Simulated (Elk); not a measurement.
## Energy loss in ZnSe (F-43m) at finite momentum

```
Zn Se
1.0
     0.00000    2.83380    2.83380
     2.83380    0.00000    2.83380
     2.83380    2.83380    0.00000
Zn Se
1 1
Direct
  0.00000 0.00000 0.00000
  0.75000 0.75000 0.75000
```

Unless marked otherwise, the numbers come from PBEsol, all-electron APW+lo in Elk 11.2.3 with local patches, scalar-relativistic. k mesh 8×8×8, line width of 0.136 eV, RKmax 7.5. Cell and positions are as listed in the database, not relaxed.

Random-phase approximation with local fields up to 2.2 bohr⁻¹ and an energy cutoff (emaxrf) of 41 eV, q along [111], window to 30 eV, curves smoothed by a further Gaussian of 0.3 eV.

(1) Where does the highest loss peak inside the window lie at each momentum transfer?

(2) Tabulate −Im 1/ε(q, E).

## Answers

(1) 

```
q (Å⁻¹)  peak (eV)  height
  0.240      15.40    1.83
  0.480      17.69    1.51
  0.720      18.04    1.36
```

The highest peak can change from one feature to another as q grows.

(2) 

| E (eV) | q = 0.24 | q = 0.48 | q = 0.72 |
| --- | --- | --- | --- |
| 0.8 | 0.001 | 0.001 | 0.001 |
| 1.4 | 0.003 | 0.002 | 0.001 |
| 2.0 | 0.009 | 0.003 | 0.002 |
| 2.6 | 0.024 | 0.006 | 0.003 |
| 3.2 | 0.031 | 0.013 | 0.005 |
| 3.8 | 0.052 | 0.026 | 0.012 |
| 4.4 | 0.082 | 0.049 | 0.021 |
| 5.0 | 0.083 | 0.074 | 0.043 |
| 5.6 | 0.084 | 0.095 | 0.064 |
| 6.2 | 0.128 | 0.109 | 0.079 |
| 6.8 | 0.183 | 0.132 | 0.104 |
| 7.4 | 0.169 | 0.150 | 0.126 |
| 8.0 | 0.193 | 0.165 | 0.151 |
| 8.6 | 0.242 | 0.196 | 0.182 |
| 9.2 | 0.277 | 0.229 | 0.222 |
| 9.8 | 0.340 | 0.347 | 0.249 |
| 10.4 | 0.424 | 0.421 | 0.265 |
| 11.0 | 0.491 | 0.415 | 0.313 |
| 11.6 | 0.596 | 0.451 | 0.424 |
| 12.2 | 0.598 | 0.550 | 0.515 |
| 12.8 | 0.695 | 0.710 | 0.610 |
| 13.4 | 0.875 | 0.784 | 0.708 |
| 14.0 | 1.231 | 1.006 | 0.857 |
| 14.6 | 1.546 | 1.237 | 0.923 |
| 15.2 | 1.808 | 1.415 | 0.859 |
| 15.8 | 1.770 | 1.390 | 0.829 |
| 16.4 | 1.687 | 1.356 | 0.975 |
| 17.0 | 1.673 | 1.420 | 1.166 |
| 17.6 | 1.576 | 1.506 | 1.301 |
| 18.2 | 1.254 | 1.471 | 1.355 |
| 18.8 | 1.190 | 1.340 | 1.283 |
| 19.4 | 1.202 | 1.202 | 1.226 |
| 20.0 | 1.115 | 1.155 | 1.169 |
| 20.6 | 1.167 | 1.187 | 1.193 |
| 21.2 | 1.081 | 1.131 | 1.230 |
| 21.8 | 0.981 | 1.069 | 1.203 |
| 22.4 | 0.789 | 0.911 | 1.053 |
| 23.0 | 0.732 | 0.818 | 0.888 |
| 23.6 | 0.771 | 0.818 | 0.909 |
| 24.2 | 0.690 | 0.737 | 0.820 |
| 24.8 | 0.638 | 0.711 | 0.793 |
| 25.4 | 0.531 | 0.627 | 0.737 |
| 26.0 | 0.523 | 0.572 | 0.665 |
| 26.6 | 0.567 | 0.588 | 0.688 |
| 27.2 | 0.508 | 0.535 | 0.588 |
| 27.8 | 0.440 | 0.454 | 0.502 |
| 28.4 | 0.420 | 0.415 | 0.446 |
| 29.0 | 0.424 | 0.412 | 0.426 |
| 29.6 | 0.384 | 0.380 | 0.408 |

Known limits: semilocal gaps are low, and what follows the gap (onsets, screening, light masses) shifts with it; filled d bands lie too high at this level, so their transitions start too early; this read-out of Elk was held against a second program or published values on a few crystals only; spectra summed at the mesh points alone; local fields cut at few waves; the k mesh is coarse, so small wiggles aren't features, and a higher peak can lie above the window.

Cost: 3 timed runs behind this (inputs of 2 atoms) took 6.1 to 6.3 min of wall time each, on one thread of Arm Neoverse V1. Launch command: `OMP_NUM_THREADS=1 elk`. The hosts were shared, so the times are rough.
